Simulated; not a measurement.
How far is PAW off for InTe?

```
In Te
1.0
     0.00000    2.88500    2.88500
     2.88500    0.00000    2.88500
     2.88500    2.88500    0.00000
In Te
1 1
Cartesian
  0.0000 0.0000 0.0000
  2.8850 2.8850 2.8850
```

Atom numbers follow the list: In1, Te2.

The conventional cell has a = 5.770 Å, b = 5.770 Å, c = 5.770 Å, α = 90.00°, β = 90.00°, γ = 90.00°. Around In (atom 1) lie 6 Te at 2.88 Å. Te (atom 2) has 6 In at 2.88 Å as nearest neighbours.

The geometry is COD entry 1537681, unchecked; take it as a test cell.

Spin–orbit coupling is left out, though it moves levels of the heavy atoms by tenths of an eV or more.

Methods: DFT, PBE, PAW with the program's default frozen-core files, scalar-relativistic; DFT, PBE, all-electron PAW with datasets made for the crystal, scalar-relativistic; DFT, PBE, all-electron LAPW, scalar-relativistic.

For PAW: a Γ-centred 10×10×10 k mesh, Fermi–Dirac smearing of 0.03 eV, cutoff 420 eV, no spin polarisation. The crystal-made all-electron datasets (AE datasets) take a cutoff of 260 eV at this cell. LAPW targets a basis error of 0.5 meV/atom. The runs share mesh, smearing and spin set-up. Plane-wave (PAW) pressures include the program's estimate of the Pulay term.

Stress and pressure are positive in compression.

Levels count from the Fermi level.

```json
{"quantity": "pressure (GPa)", "PAW": "19.71", "AE datasets": "19.72", "LAPW": "19.72"}
{"quantity": "highest filled level at Γ (eV)", "PAW": "-1.396", "AE datasets": "-1.396", "LAPW": "-1.396"}
{"quantity": "lowest empty level at Γ (eV)", "PAW": "5.157", "AE datasets": "5.156", "LAPW": "5.156"}
{"quantity": "highest filled level at K (eV)", "PAW": "-1.850", "AE datasets": "-1.850", "LAPW": "-1.850"}
{"quantity": "lowest empty level at K (eV)", "PAW": "3.706", "AE datasets": "3.706", "LAPW": "3.705"}
{"quantity": "highest filled level at W (eV)", "PAW": "-5.930", "AE datasets": "-5.930", "LAPW": "-5.930"}
{"quantity": "lowest empty level at W (eV)", "PAW": "0.500", "AE datasets": "0.500", "LAPW": "0.500"}
```

PAW's pressure differs from the LAPW value by about 0.01 GPa or less.

Timing: 3 timed runs behind this (inputs of 2 atoms) took 14 to 19 s of wall time each, on one thread (processor not recorded). The program was a development build.
